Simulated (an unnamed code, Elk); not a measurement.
Bands of CaS

```yaml
crystal:
  lattice:
    - [0.00000, 2.84300, 2.84300]
    - [2.84300, 0.00000, 2.84300]
    - [2.84300, 2.84300, 0.00000]
  atoms:
    - { symbol: Ca, position: [0.00000, 0.00000, 0.00000] }
    - { symbol: S, position: [0.50000, 0.50000, 0.50000] }
```

Atom numbers follow the list: Ca1, S2.

The cell is COD entry 1011236, as deposited and not checked against the literature; nothing was relaxed. It is an old determination, and later ones may differ.

Theory: DFT, PBE, all-electron APW+lo, Dirac cores, scalar-relativistic bands with second-variational spin-orbit coupling (Elk 11.2.3 with local patches).

The runs use a Γ-centred 8×8×8 k mesh, Fermi–Dirac smearing of 0.0272 eV, R·Kmax = 8 on the mean sphere radius, lmax = 10, no spin polarisation; local orbitals for empty d or f shells were added to the species files; the unnamed code's LAPW agrees with Elk's plain run of this crystal within 0.15 eV in the gap (where the two part, Elk's levels and gaps are left out); second-variational spin–orbit splittings of p shells run somewhat low.

Points in fractions of the reciprocal vectors of this cell: Γ (0, 0, 0), X (0.5, 0, 0.5), U (0.625, 0.25, 0.625), K (0.375, 0.375, 0.75), L (0.5, 0.5, 0.5), W (0.5, 0.25, 0.75). The path joins them by straight lines in the order Γ–X–U–K–Γ–L–W–X; legs that retrace an earlier one aren't tabulated. Energies are in eV from the top of the valence band.

(1) Is there a gap, and where are the band edges?

(2) List the levels between -14 and 8 eV at the symmetry points.

(3) What is the character of the state at the top of the valence band on the path?

(4) What is the character of the state at the bottom of the conduction band on the path?

Answers

(1) 2.32 eV, indirect from Γ to X (0.5, 0, 0.5).

(2) 
Γ: -11.37 (×2), -0.09 (×2), 0.00 (×4), 4.13 (×4), 4.14 (×2), 4.15 (×2), 4.73 (×4)
X: -10.74 (×2), -2.32 (×2), -0.87 (×2), -0.81 (×2), 2.32 (×2), 5.58 (×2), 6.01 (×2), 6.76 (×2), 6.78 (×4)
U: -10.64 (×2), -2.08 (×2), -1.91 (×2), -1.05 (×2), 3.65 (×2), 6.29 (×2), 6.40 (×2), 6.42 (×2), 6.57 (×2), 7.49 (×2)
K: -10.64 (×2), -2.08 (×2), -1.91 (×2), -1.05 (×2), 3.65 (×2), 6.29 (×2), 6.40 (×2), 6.42 (×2), 6.57 (×2), 7.49 (×2)
L: -10.55 (×2), -3.13 (×2), -1.21 (×2), -1.17 (×2), 5.19 (×2), 6.05 (×2), 6.18 (×4)
W: -10.62 (×2), -1.83 (×2), -1.81 (×2), -1.58 (×2), 4.79 (×2), 4.81 (×2), 5.98 (×2), 6.42 (×2), 6.78 (×2)

(3) S p 67 % inside the spheres, with 31 % between them (or in higher l).

(4) Ca d 33 %, S d 6 % inside the spheres, with 62 % between them (or in higher l).

Wall-clock times with 2 atoms in the input: unnamed code, 6.9 s on one thread of Intel Xeon Platinum 8488C (Sapphire Rapids). The hosts were shared, so the times are rough. The unnamed code was a development build.
